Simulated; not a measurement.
# MnSe (Fm-3m)

Computed with an electronic-structure code (plane waves, PAW): PBE+U, U_eff = 4.0 eV (Dudarev form) on Mn d, fully localised double counting, spinors with spin–orbit coupling, 420 eV, PAW set soft_2, 6×6×6 mesh, Gaussian smearing of 0.05 eV.

```
Mn Se
1.0
     0.00000    2.72400    2.72400
     2.72400    0.00000    2.72400
     2.72400    2.72400    0.00000
Mn Se
1 1
Direct
  0.00000 0.00000 0.00000
  0.50000 0.50000 0.50000
```

The structure is that of a cell as deposited in COD, unrelaxed.

Cell and atoms stay fixed. Atoms count from 1 in the text and from 0 in parts of the program's output.

Two runs on this cell converged from different starts. The ends of their outputs, energies left out (λ are the eigenvalues of a shell's occupation matrix):

Run A:

```
Magnetization: |M| = 1.0206 μB,  M = ( 0.0000,  0.0000, +1.0206) μB
Absolute magnetization: 2.3639 μB (∫|m|, with the PAW one-centre terms)
  site 0: m = ( 0.0000,  0.0000, +0.9588) μB, |m| = 0.9588 μB  (R = 1.12 Å)
  site 1: m = (+0.0000,  0.0000, -0.0117) μB, |m| = 0.0117 μB  (R = 1.12 Å)
Entropy (-TS):   -0.000060 eV (-0.030 meV/atom)
Fermi energy:    11.231803 eV
--- Hubbard shell moments (per corrected site; Tr N, ν in electrons; μ in μ_B) ---
  shell 0: Tr N=5.3819  μ_S=(+0.0000,  0.0000, +1.0160)  μ_L=(+0.0000,  0.0000, -0.0795)  μ=(+0.0000,  0.0000, +0.9364)  ν=0.0484 along (+0.000,  0.000, +1.000)
--- Forces (eV/Å), atoms counted from 1 ---
  atom   1  Mn     0.00000000     0.00000000     0.00000000
  atom   2  Se     0.00000000     0.00000000     0.00000000
--- Stress (GPa, compression-positive) ---
        1.997160       0.000000       0.000000
        0.000000       1.997160       0.000000
        0.000000       0.000000       1.056329
  P = ⅓ Tr σ = 1.6835 GPa (16.835 kbar)
--- Löwdin populations: 2 sites ---
  site symbol       q [e]
     0     Mn     13.9625
     1     Se     16.9044
--- Occupation matrices: 1 shell (run DFT+U table (all-electron-ortho-atomic); ε = 1.17e-2) ---
  Mn0 d_3D spinor Tr n = 5.3819  λ = 0.028 0.028 0.045 0.147 0.175 0.983 0.988 0.996 0.997 0.997
```

Run B:

```
Magnetization: |M| = 4.9978 μB,  M = (+0.0000, +0.0000, +4.9978) μB
Absolute magnetization: 4.9980 μB (∫|m|, with the PAW one-centre terms)
  site 0: m = (+0.0000,  0.0000, +4.5642) μB, |m| = 4.5642 μB  (R = 1.12 Å)
  site 1: m = (+0.0000,  0.0000, +0.0856) μB, |m| = 0.0856 μB  (R = 1.12 Å)
Entropy (-TS):   -0.000081 eV (-0.040 meV/atom)
Fermi energy:    11.138721 eV
--- Hubbard shell moments (per corrected site; Tr N, ν in electrons; μ in μ_B) ---
  shell 0: Tr N=5.2535  μ_S=(+0.0000,  0.0000, +4.7076)  μ_L=( 0.0000, +0.0000, +0.0082)  μ=( 0.0000, +0.0000, +4.7159)  ν=0.0311 along ( 0.000, +0.000, +1.000)
--- Forces (eV/Å), atoms counted from 1 ---
  atom   1  Mn     0.00000000     0.00000000     0.00000000
  atom   2  Se     0.00000000     0.00000000     0.00000000
--- Stress (GPa, compression-positive) ---
        4.738814       0.000000       0.000000
        0.000000       4.738814       0.000000
        0.000000       0.000000       4.744731
  P = ⅓ Tr σ = 4.7408 GPa (47.408 kbar)
--- Löwdin populations: 2 sites ---
  site symbol       q [e]
     0     Mn     13.8431
     1     Se     17.0184
--- Occupation matrices: 1 shell (run DFT+U table (all-electron-ortho-atomic); ε = 1.28e-2) ---
  Mn0 d_3D spinor Tr n = 5.2535  λ = 0.022 0.022 0.022 0.103 0.103 0.993 0.993 0.998 0.998 0.998
```

Task: Which run lies higher in energy, by how much, and why?

Result: Run A, by 1281.5 meV/atom. Run A has no gap on the mesh (a metal); run B has a gap of 0.13 eV (close to the smearing width). Flag on run A: mesh too coarse for this metal. With J = 0 the Hubbard energy is (U/2) Σ λ(1 − λ), a penalty on fractional natural occupations. The sums Σ λ(1 − λ) over the cell's shells are 0.27 for run B and 0.41 for run A, which at U/2 = 2.00 eV give 0.54 and 0.81 eV per cell. Of the difference of 2.56 eV per cell, the Hubbard term gives 0.28 eV and all other terms 2.29 eV, so the Hubbard term itself makes little of it, though U shapes both states. The other terms are taken on each state's own density, so they aren't the result of a run without U.

With one Mn ion in the cell, Mn moments can't oppose each other.

In the lower state the fixed cell carries a pressure of 4.7 GPa (the cell is smaller than this level of theory would relax to); relaxing would change energies and could change the order of close states.

Run A started from: random orbitals: single harmonics, lower spin (3+2 electrons), moments Mn1 (0.00, 0.00, 1.00) μB, occupations held for 12 iterations. Run B started from: typed shells with each spin channel wholly full or empty (5+0 electrons), moments Mn1 (0.00, 0.00, 5.00) μB, occupations held for 5 iterations. At this level the cell was started in 6 ways. Run B holds the lowest state found for this cell, which doesn't make it the ground state. For metallic states the mesh is coarse, so energy differences carry some meV/atom. U is one value of a scan, not fitted to this compound, so the states needn't resemble the real material's. Where a metal has almost no states within the smearing of the Fermi level on this mesh, its moment and stress follow whole counts of k-points and would move on a finer mesh. A gap on the mesh alone may shrink between mesh points.

Run times: 11 timed runs behind this (inputs of 2 atoms) took 18 s to 2.3 min of wall time each (median 33 s), on 2 threads of Arm Neoverse V1. Launch command: `dft run input.yaml --threads 2 --pin off --max-ram 3072MiB --backend cpu --events-out ev --progress --plain --runs-dir out`. The hosts were shared, and the program was a development build.
